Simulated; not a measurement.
Structure: CdO2 (Pa-3) from a database structure, at its r2SCAN minimum. Space group Pa-3 (No. 205), cubic; conventional cell a = 5.313 Å, 12.50 Å³ an atom. Cd is surrounded by 6 O at 2.31 Å; O is surrounded by 1 O at 1.49 Å and 3 Cd at 2.31 Å.

```
Cd O
1.0
     5.31332    0.00000    0.00000
     0.00000    5.31332    0.00000
     0.00000    0.00000    5.31332
Cd O
4 8
Direct
  0.50000 0.00000 0.00000
  0.00000 0.00000 0.50000
  0.00000 0.50000 0.00000
  0.50000 0.50000 0.50000
  0.08074 0.41926 0.58074
  0.41926 0.58074 0.08074
  0.58074 0.08074 0.41926
  0.91926 0.91926 0.91926
  0.08074 0.08074 0.08074
  0.41926 0.91926 0.58074
  0.58074 0.41926 0.91926
  0.91926 0.58074 0.41926
```

The questions ask for values computed with an electronic-structure code on this geometry. The values are computed, non-magnetic, and not measurements.

Given (6×6×6 mesh): The PBE gap is indirect, 1.40 eV (Γ to Γ–R (0.20 of the way from Γ)), below the direct gap of 1.44 eV at Γ–X (0.30 of the way from Γ).

Problem. What does PBE+SOC give for the gap (6×6×6 mesh)?

Solution. PBE+SOC gives an indirect gap of 1.39 eV, from Γ to k = (-0.120, -0.115, 0.115); the least direct gap is 1.43 eV at Γ–X (0.30 of the way from Γ). The gap differs by -0.01 eV from PBE's.

Problem. Estimate the gap with HSE06 on 4×4×4.

Solution. The HSE06 gap is indirect, 3.15 eV (Γ to k = (-0.120, -0.115, 0.115)), below the direct gap of 3.19 eV at Γ–X (0.30 of the way from Γ). The gap differs by +1.75 eV from PBE's.

Problem. Order these levels by the gap that they give, smallest first.
A. r2SCAN
B. PBE
C. PBE0
D. HSE06

Solution. B (1.40 eV), A (1.90 eV), D (3.15 eV), C (3.91 eV).

Problem. Relaxed again with PBEsol, is the cell stable at the zone centre, and where do its optical modes lie?

Solution. The zone-centre optical frequencies run from 79 to 862 cm⁻¹, none imaginary (the rest of the zone wasn't tested). The long-range field leaves the highest mode where it is.

Only the levels marked +SOC include spin-orbit coupling.

Where an edge lies off the special points, it is a point of the mesh or the k point where a search put PBE's edge or least direct gap, reused for the other functionals, whose own edges may lie a little apart; PBE's own value is read along its path and can be a few hundredths of an eV high.

Coordinates of k points refer to the reciprocal vectors of the primitive cell of the runs.

The meshes of the hybrids are coarse, so their gaps aren't converged to the digits shown.

Cost: 9 timed runs behind this took 10 s to 2 min of wall time each (median 38 s), on one NVIDIA H100 GPU, with 2 threads of AMD EPYC 7R13 (Zen 3). Among them: r2SCAN single point, 10 s; PBE band structure, 26 s; r2SCAN relaxation, 38 s; PBE relaxation, 46 s; PBE0 single point, 1.8 min; HSE06 single point, 2 min. This isn't a like-for-like benchmark. The hosts were shared, so the times are rough. The program was a development build.
